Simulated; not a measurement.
**What is wrong with this input? (AlNi3)**

Intended: AlNi3, r2SCAN, plane waves and PAW. The input:

```yaml
crystal:
  lattice:
    - [0.0, 2.8018887551, 2.8018887551]
    - [2.8018887551, 0.0, 2.8018887551]
    - [2.8018887551, 2.8018887551, 0.0]
  atoms:
    - { symbol: Al, position: [0.5, 0.5, 0.5] }
    - { symbol: Ni, position: [0.25, 0.25, 0.25] }
    - { symbol: Ni, position: [0.0, 0.0, 0.0] }
    - { symbol: Ni, position: [0.75, 0.75, 0.75] }
basis:
  ecutwfc: 500
kpoints:
  mp_grid: { grid: [1, 1, 1] }
hamiltonian:
  xc: r2scan
scf:
  occupations: { method: gaussian, width: 0.1 }
output:
  forces: true
  stress: true
  eigenvalues: true
```

Command:

```bash
dft run input.yaml --threads 1 --pin off --max-ram 2560MiB --backend cpu --events-out ev --progress --plain --runs-dir out
```

From the log (HF is the Harris–Foulkes energy, dr2 the density residual in eV):

```text
Pseudopotential: Ni, paw, valence charge 18, recommended cutoff 500 eV (meta_gga)
Crystal: 4 atoms, lattice volume = 43.993 Å³
Basis set: ecut = 500 eV, 1139 PW (Γ), exchange–correlation on 120×120×120 points (64 copies of the dense FFT grid, shifted against one another)
Bands: 35, of which v1, the nominal top of the filled ones, is band 29 counted from 1 (28 counted from 0)
Symmetry: 48 space group operations
Space group: Fm-3m (ITA 225), of the structure as read, at distance tolerance 3.5e-5 Å
k-points: 1
PAW frozen core: Al, regenerated for the run's functional (the file was generated under x = pbe(κ = 0.804, μ = 0.2195), c = pbe(β = 0.0667))
PAW frozen core: Ni, regenerated for the run's functional (the file was generated under x = pbe(κ = 0.804, μ = 0.2195), c = pbe(β = 0.0667))
Initial density: superposition of atomic densities, corrected by the library's trained network
SCF iter   1: HF=-18071.358186 eV  Δρ=1.40e-1  dr2=5.85e0  dr2_τ=2.20e-1
SCF iter   2: HF=-18073.275205 eV  Δρ=2.23e-1  dr2=1.38e1  dr2_τ=7.22e-2  recentre
SCF iter   3: HF=-18070.885229 eV  Δρ=3.99e-2  dr2=4.06e-1  dr2_τ=6.35e-3
SCF iter   4: HF=-18071.070659 eV  Δρ=7.00e-2  dr2=1.62e0  dr2_τ=4.15e-3  recentre
   ...
SCF iter  11: HF=-18070.886830 eV  Δρ=2.27e-5  dr2=3.18e-8  dr2_τ=1.16e-8
SCF iter  12: HF=-18070.886830 eV  Δρ=3.07e-5  dr2=9.03e-8  dr2_τ=9.44e-9
SCF iter  13: F=-18070.886830 eV  HF=-18070.886830 eV  Δρ=4.77e-6  dr2=6.83e-9  dr2_τ=4.19e-11
SCF 1 converged in 13 iterations: F = -18070.886830 eV  dr2 = 6.83e-9
SCF converged after 13 iterations
Free energy (F): -18070.886830 eV
E sigma→0 (E₀):  -18070.833828 eV
Entropy (-TS):   -0.106003 eV (-26.501 meV/atom)
Fermi energy:    22.087190 eV
--- Forces (eV/Å), atoms counted from 1 ---
  atom   1  Al     0.00000000     0.00000000     0.00000000
  atom   2  Ni    -0.00000000     0.00000000    -0.00000000
  atom   3  Ni     0.00000000     0.00000000     0.00000000
  atom   4  Ni    -0.00000000    -0.00000000     0.00000000
--- Stress (GPa, compression-positive) ---
        3.654344       0.000000      -0.000000
       -0.000000       3.654344      -0.000000
       -0.000000      -0.000000       3.654344
  P = ⅓ Tr σ = 3.6543 GPa (36.543 kbar)
```

Question: The run finished without an error. What is wrong all the same?

Answer: The fault is one k-point for a metal. One point can't sample a Fermi surface. The cure is a converged mesh.

The change to the input (which also takes the starting moments of the reference run):

```diff
 crystal:
   atoms:
-    - { symbol: Ni, position: [0.0, 0.0, 0.0] }
+    - { symbol: Ni, position: [0.0, 0.0, 0.0], spin: 0.13 }
 kpoints:
-  mp_grid: { grid: [1, 1, 1] }
+  mp_grid: { grid: [14, 14, 14] }
+magnetization:
+  spin_polarized: true
```

Result of the mended run: a pressure of -0.01 GPa, no gap. The faulty run's energy lay 1.71 eV per atom higher.

The mended run took 8.2 min on 1 thread of Intel(R) Xeon(R) Processor @ 2.50GHz (Skylake/Cascade Lake), on a shared host, peak memory 0.74 GiB.